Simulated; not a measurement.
# Charge transition levels of the Cr on the B site in BP, term by term

Method: DFT PBE, scalar-relativistic, plane waves, PAW. (420 eV cutoff, 2×2×2 k-mesh, shifted by half a step, Gaussian smearing of 0.01 eV, collinear spin)

Host crystal, relaxed:

```
B P
1.0
     3.19974    0.00000    0.00000
    -1.59987    2.77106    0.00000
     0.00000    0.00000    5.30562
B P
2 2
Direct
  0.66667 0.33333 0.50038
  0.33333 0.66667 0.00038
  0.66667 0.33333 0.87462
  0.33333 0.66667 0.37462
```

The Cr on the B site was set at (0.667, 0.333, 0.500) of the host cell, in a supercell of 36 sites (423 Å³), relaxed at fixed cell in each charge q, from a start with the atoms near it displaced at random. The host's Kohn–Sham gap is 1.08 eV and its static dielectric constant 9.2 (mean). For each charge: the supercell's free energy over the neutral one with q electrons exchanged at the valence band top, F(q) − F(0) + qE_v; the image-charge term; and the term that aligns the potential far from the defect with the host's.

```csv
q,F(q) − F(0) + qE_v (eV),image charge (eV),alignment (eV)
+1,-0.633,0.297,0.296
0,0.000,0.000,0.000
-1,1.204,0.297,-0.434
```

Q: Add the terms and find the levels between neighbouring charges, ε(q/q′) = [A(q′) − A(q)]/(q − q′), with and without the two corrections.

A: A(q): -0.040 eV for +1, 0.000 eV for 0, 1.067 eV for -1.
```json
{"level": "(+1/0)", "corrected (eV over E_v)": "0.04", "uncorrected (eV)": "0.63"}
{"level": "(0/-1)", "corrected (eV over E_v)": "1.07", "uncorrected (eV)": "1.20"}
```

As a check, a point charge in a simple cubic cell of this volume has q²αe²/(2εL) = 0.295 q² eV (e² = 14.40 eV Å, α = 2.837, L = 7.51 Å); the shape of the real cell and the anisotropy of ε can change it somewhat. The term grows as q², so it pushes donor levels down and acceptor levels up. The program doubts the alignment for q = -1, so levels beside it are uncertain by about that term.

Q: Which of these charges is lowest with the Fermi level at the valence band top, at mid-gap and at the conduction band bottom?

A: The line A(q) + qE_F that lies lowest gives the charge: +1 at E_F = 0.00 eV, 0 at E_F = 0.54 eV, -1 at E_F = 1.08 eV. In charge -1 the cell has partly filled levels, from a carrier spread over the host's bands, a defect level that the small cell broadens into a band, or a degenerate defect level, so the levels beside it are doubtful. Without the alignment that the program doubts, the level (0/-1) would lie at 1.50 eV, outside the gap, so these runs don't decide whether the defect changes charge there. Charges beyond those computed could lie lower near the band edges.

Q: The neutral defect forms at 3.80 eV with atoms taken from and returned to the elements. What are the formation energies at those three Fermi levels, and what share of sites would hold the defect at 1200 K with E_F at mid-gap, if the host still stood at that temperature?

A: E_f = E_f(0) + A(q) + qE_F = 3.76, 3.80, 3.79 eV. In the dilute limit the share is exp(−E_f/k_BT) = exp(−3.796/0.1034) = 1.1×10⁻¹⁶, leaving out degeneracy and vibrational entropy. Both elements stand at their elemental potentials, a limit that the host or competing compounds often put out of reach. The small cell and the narrow Kohn–Sham gap leave errors of tenths of an eV or more, which change the share by orders of magnitude.

This wurtzite form isn't the usual stable structure of the compound.

Cost: 7 of the runs behind this (inputs of 2 to 36 atoms) needed 0.82 s to 1.8 min of wall time each (median 17 s), on 1 to 8 threads of Arm Neoverse V1 or Intel Xeon Platinum 8259CL (Skylake/Cascade Lake), where recorded. Among them: PBE single point, 3.5 s on 4 threads; PBE relaxation (3 runs), 66 s to 1.8 min each on 4 threads. Launch command of the longest: `dft run input.yaml --threads 4 --pin off --max-ram 10240MiB --backend cpu --events-out ev --progress --plain --runs-dir out`. The times give a sense of scale, and aren't a controlled comparison. Some machines were shared, and the program was a development build.
